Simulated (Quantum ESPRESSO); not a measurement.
## BW under changes of volume

One of the cells (10.376 Å³/atom); the others are scaled copies at fixed shape and fractional positions:

```
W B
1.0
     1.58091   -4.24112    0.00000
     1.58091    4.24112    0.00000
     0.00000    0.00000    3.09513
W B
2 2
Direct
  0.14461 0.85539 0.25000
  0.85539 0.14461 0.75000
  0.43898 0.56102 0.25000
  0.56102 0.43898 0.75000
```

The cell comes from a database or a generator and needn't be the stable form of this composition.

- Program: Quantum ESPRESSO 7.5
- Functional: PBEsol
- Potentials or basis: GBRV 1.5 PBEsol
- Cutoff: 762 eV
- Density cutoff: 6095 eV
- k mesh: 9 × 9 × 9
- Occupations: fermi-dirac, width 0.05 eV
- Spin: no spin polarisation

```tsv
volume (Å³/atom)	energy over the lowest point (meV/atom)	pressure (GPa)
9.754	32.16	21.1
9.961	10.69	12.1
10.169	0.34	3.9
10.376	0.00	-3.4
10.584	8.69	-10.0
10.791	25.52	-16.0
10.999	?	?
```

Q: What does the run at 10.999 Å³/atom give?

A: Energy over the lowest point 49.67 meV/atom; pressure -21.3 GPa.

Worked out: A Birch-Murnaghan fit of order 3 (a polynomial in V^(-2/3)) to the other rows has its minimum at 10.28 Å³/atom with B0 = V·E''(V) = 363 GPa and B' = 4.2 at fixed shape and positions, which overstates the stiffness. It gives 49.76 meV/atom at 10.999 Å³/atom, against the run's 49.67, and -dE/dV = -21.3 GPa, against -21.3.

Energies are extrapolated to zero smearing.

Cost: 7 timed runs behind this (PBEsol single point; inputs of 4 atoms) took 54 to 69 s of wall time each (median 63 s), on 2 MPI ranks of Intel Xeon Platinum 8375C (Ice Lake). Launch command: `OMP_NUM_THREADS=1 mpirun -n 2 pw.x -nk 2 -in pw.in > pw.out`. The hosts were shared with other jobs, which can slow a run.
